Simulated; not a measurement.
**ZrIr3: a relaxation**

Wanted: a converged relaxation for ZrIr3, and a check of what comes out. The structure is shown as the input types it.

Computed with an electronic-structure code (DFT, PBE, PAW with the program's default frozen-core files, scalar-relativistic, unless a step's input says otherwise).

### Step 1. The starting structure

The structure is cubic, space group Pm-3m (No. 221). Conventional cell: a = 3.940 Å, b = 3.940 Å, c = 3.940 Å, α = 90.00°, β = 90.00°, γ = 90.00°. Zr (site symmetry m-3m) has 12 Ir at 2.79 Å in its first shell of neighbours. Ir (site symmetry 4/mmm) has 4 Zr at 2.79 Å and 8 Ir at 2.79 Å in its first shell of neighbours.

As a file:

```cif
data_structure
_symmetry_space_group_name_H-M 'Pm-3m'
_symmetry_Int_Tables_number 221
_cell_length_a 3.9400
_cell_length_b 3.9400
_cell_length_c 3.9400
_cell_angle_alpha 90.000
_cell_angle_beta 90.000
_cell_angle_gamma 90.000
_cell_volume 61.16
loop_
_atom_site_label
_atom_site_type_symbol
_atom_site_symmetry_multiplicity
_atom_site_Wyckoff_symbol
_atom_site_fract_x
_atom_site_fract_y
_atom_site_fract_z
_atom_site_occupancy
Zr1 Zr 1 a 0.00000 0.00000 0.00000 1
Ir1 Ir 3 c 0.00000 0.50000 0.50000 1
```

### Step 2. The calculation

input.yaml

```yaml
crystal:
  lattice:
    - [3.94, 0.0, 0.0]
    - [0.0, 3.94, 0.0]
    - [0.0, 0.0, 3.94]
  atoms:
    - { symbol: Zr, position: [0.0, 0.0, 0.0] }
    - { symbol: Ir, position: [0.0, 0.5, 0.5] }
    - { symbol: Ir, position: [0.5, 0.0, 0.5] }
    - { symbol: Ir, position: [0.5, 0.5, 0.0] }
kpoints:
  mp_grid: { grid: [9, 9, 9] }
scf:
  occupations: { method: gaussian, width: 2.0 }
  max_iter: 80
hamiltonian:
  xc: pbe
  pseudopotentials: { kind: paw }
output:
  forces: true
  stress: true
relax:
  f_tol: 0.005
  max_steps: 50
  cell: {}
```

Command:

```console
dft run input.yaml --threads 2 --pin off --max-ram 6144MiB --backend cpu --events-out ev --progress --plain --runs-dir out
```

**Question.** How will this run end, and is anything wrong with its input?

This run ends as converged. That alone doesn't make the input a sound one.

Look at the input: scf.occupations.method is gaussian; scf.occupations.width is 2.0. The width is far wider than usual, so occupations near the Fermi level are blurred and the entropy term grows.

To check: set scf.occupations.method to fermi_dirac and scf.occupations.width to 0.05.

Of two timed runs behind this (inputs of 4 atoms), the shorter took 12 s of wall time and the longer 14 s, on 2 threads of Arm Neoverse V1. The hosts were shared, and the program was a development build.
